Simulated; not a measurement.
CdAg (Pm-3m): electronic heat capacity and spin susceptibility from the density of states

Computed with DFT PBEsol, scalar-relativistic, plane waves, PAW.

Plane waves to 420 eV, a k mesh through Γ of 12×12×12 on the computed 2-atom cell and Gaussian smearing (0.10 eV); no spin polarisation.

Relaxed cell: Pm-3m, a = 3.310 Å, b = 3.310 Å, c = 3.310 Å, α = 90.00°, β = 90.00°, γ = 90.00°, 2 atoms in the primitive cell. Whether it is the stable form of this composition wasn't checked.

The density of states at the Fermi level is 0.505 states/eV in the cell of 2 atoms (1 formula unit; both spins, tetrahedra on a 18×18×18 mesh).

Problem. What Sommerfeld coefficient and Pauli susceptibility does this give?

Solution. Per formula unit N(E_F) = 0.505 states/eV. γ = (π²/3) k_B² N(E_F) N_A = 2.357 mJ/(mol K²) per state/eV, so γ = 1.2 mJ/(mol K²), a mole of formula units. χ_P = μ_B² N(E_F) N_A = 3.23×10⁻⁵ emu/mol per state/eV gives 1.6×10⁻⁵ emu/mol. This is the bare band result: a measured γ of the same phase is as a rule larger by a factor 1 + λ from phonons and spin fluctuations, the spin part of χ is larger by the Stoner factor, and a measured χ also holds orbital and core terms. N(E_F) at one energy is sensitive to the mesh where the density of states has sharp peaks.

Run time: a run of the PBEsol single point behind this (2 atoms in its input) took 18 s (wall time) on one thread of Arm Neoverse V1, with a peak memory of 0.38 GiB. Launch command: `dft run input.yaml --threads 1 --pin off --max-ram 2560MiB --backend cpu --events-out ev --progress --plain --runs-dir out`. The host was shared, and the program was a development build.
